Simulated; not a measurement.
**LaNiC2: the effect of functional**

LaNiC2:

```
La Ni C
1.0
     3.99680    0.00000    0.00000
     0.00000    2.26940    3.05973
     0.00000   -2.26940    3.05973
La Ni C
1 1 2
Cartesian
  0.0000 0.0000 0.0033
  1.9984 0.0000 3.7425
  1.9984 -0.6792 1.8447
  1.9984 0.6792 1.8447
```

The cell is a database's computed one.

Alike in all runs:

```yaml
Program: an electronic-structure code
Task: band structure
Potentials_or_basis: all-electron LAPW, scalar-relativistic
Basis_error_allowed: 0.002 eV/atom
k_mesh: 7 × 7 × 7
Occupations: fermi-dirac, width 0.05 eV
Spin: collinear spin, ferromagnetic start
Starting_moments: "[0.0, 1.0, 0.0, 0.0] μB"
```

```tsv
functional	cutoff	pressure (GPa)	largest force (eV/Å)
PBEsol	525 eV (chosen from the basis error)	-3.7	0.24
LDA	529 eV (chosen from the basis error)	-7.5	0.05
r2SCAN	524 eV (chosen from the basis error)	?	?
```

What does the run with functional r2SCAN give?

Pressure 0.2 GPa; largest force 0.13 eV/Å.

Caveats: the starting moments weren't kept.

Wall times with 4 atoms in the input: LDA band structure, 5.5 min; PBEsol band structure, 6.5 min; r2SCAN band structure, 7 min. They ran on 4 threads of AMD EPYC (Zen 3). The times give a sense of scale, and aren't a controlled comparison. The hosts were shared, and the program was a development build.
